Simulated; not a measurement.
**ZnS with nitrogen replacing S — gradients around a point defect**

Defect: nitrogen replacing S, cell charge -1, 24 atoms; a supercell of ZnS (space group P6_3mc) built from a structure deposited in the COD, with all atoms left at the host's positions.

Space group P31m (No. 157); a = 6.6211, c = 12.5200 Å, γ = 120.00°.

| site | Wyckoff | site symmetry | x | y | z |
| --- | --- | --- | --- | --- | --- |
| Zn1 | 1a | 3.m | 0.0000 | 0.0000 | 0.0000 |
| Zn2 | 2b | 3.. | 0.3333 | 0.6667 | 0.0000 |
| Zn4 | 1a | 3.m | 0.0000 | 0.0000 | 0.5000 |
| Zn5 | 2b | 3.. | 0.3333 | 0.6667 | 0.5000 |
| Zn7 | 3c | ..m | 0.3333 | 0.3333 | 0.2500 |
| Zn10 | 3c | ..m | 0.3333 | 0.0000 | 0.7500 |
| N | 1a | 3.m | 0.0000 | 0.0000 | 0.1875 |
| S14 | 2b | 3.. | 0.3333 | 0.6667 | 0.1875 |
| S16 | 1a | 3.m | 0.0000 | 0.0000 | 0.6875 |
| S17 | 2b | 3.. | 0.3333 | 0.6667 | 0.6875 |
| S19 | 3c | ..m | 0.3333 | 0.3333 | 0.4375 |
| S22 | 3c | ..m | 0.3333 | 0.0000 | 0.9375 |

One atom of each set is listed.

The numbers come from a DFT calculation (PBE, plane waves and PAW, scalar-relativistic, 420 eV cutoff, Γ-centred 3×3×2 k-points, Fermi–Dirac smearing 0.01 eV, cell charge -1).

C_Q = eQV_zz/h, which is 24.18 MHz for Q = 1 b and V_zz = 10²¹ V/m²; η = (V_xx − V_yy)/V_zz.

Moments used: Q(14N) = 20.44 mb; Q(67Zn) = 122.0 mb; Q(33S) = -69.40 mb.

The last gradient column comes from a run on the pure host: its own cell of 8 atoms at the same lattice, PBE, 10×10×3 k-points, atoms as given. Small differences can come from the two k-meshes.

Task: What gradients do the nuclei at and around the defect feel?

Result: The run is not spin-polarised.

| site | atoms alike | distance (Å) | V_zz (10²¹ V/m²) | η | C_Q (MHz) | V_zz (η) in the pure host |
| --- | --- | --- | --- | --- | --- | --- |
| N | 1 | 0.00 | 0.95 | 0.00 | 0.468 | S 0.098 (0.00) |
| Zn7 | 3 | 2.34 | 1.31 | 0.57 | 3.87 | 0.007 (0.00) |
| Zn1 | 1 | 2.35 | -0.96 | 0.00 | -2.85 | 0.18 (0.00) |
| S14 | 2 | 3.82 | 2.19 | 0.00 | -3.68 | 0.098 (0.00) |
| S22 | 3 | 3.83 | 1.06 | 0.93 | -1.78 | 0.18 (0.00) |
| S19 | 3 | 3.83 | -1.26 | 0.09 | 2.11 | 0.18 (0.00) |
| Zn4 | 1 | 3.91 | 0.66 | 0.00 | 1.96 | 0.18 (0.00) |
| Zn2 | 2 | 4.49 | -0.61 | 0.00 | -1.80 | 0.18 (0.00) |
| Zn5 | 2 | 5.47 | 0.75 | 0.00 | 2.22 | 0.18 (0.00) |
| Zn10 | 3 | 5.91 | -0.76 | 0.01 | -2.25 | 0.007 (0.00) |
| S16 | 1 | 6.26 | -0.50 | 0.00 | 0.833 | 0.098 (0.00) |
| S17 | 2 | 7.33 | -0.62 | 0.00 | 1.04 | 0.098 (0.00) |

Against the pure host, among the host's own atoms, the gradient tensor moves most on S14 at 3.82 Å, by 2.09 along its most changed direction (V_zz from 0.098 to 2.19); on S17, the farthest listed (7.33 Å), it moves by 0.72. On Zn1, S19, Zn2, S16 and S17 the defect's part outweighs the host's, and V_zz turns sign along the same axis.

The impurity has 4 Zn at 2.34–2.35 Å.

The defect repeats with the cell of 24 atoms, so it feels its images. S14, Zn2, Zn5, S16 and S17 lie about as near to a second image as to the first, so V_zz and η there (zeros too) aren't those beside a lone defect. A uniform background compensates the cell's charge. With a gap of 0.6 eV on this mesh, small gradients can still move by 0.1 × 10²¹ V/m² or more as the k-mesh gets denser. The neighbours have not yet relaxed around the defect (largest force 2.6 eV/Å), and relaxing can change the values around it severalfold. Where η is near 1 the sign of V_zz means little.

Of two timed runs behind this (inputs of 8 to 24 atoms), the shorter needed 37 s of wall time and the longer 47 s, on one thread of Arm Neoverse N1 or Intel Xeon 6975P-C (Granite Rapids). Launch command: `dft run input.yaml --threads 1 --pin off --max-ram 3072MiB --backend cpu --events-out ev --progress --plain --runs-dir out`. The machines were shared with other jobs. The program was a development build.
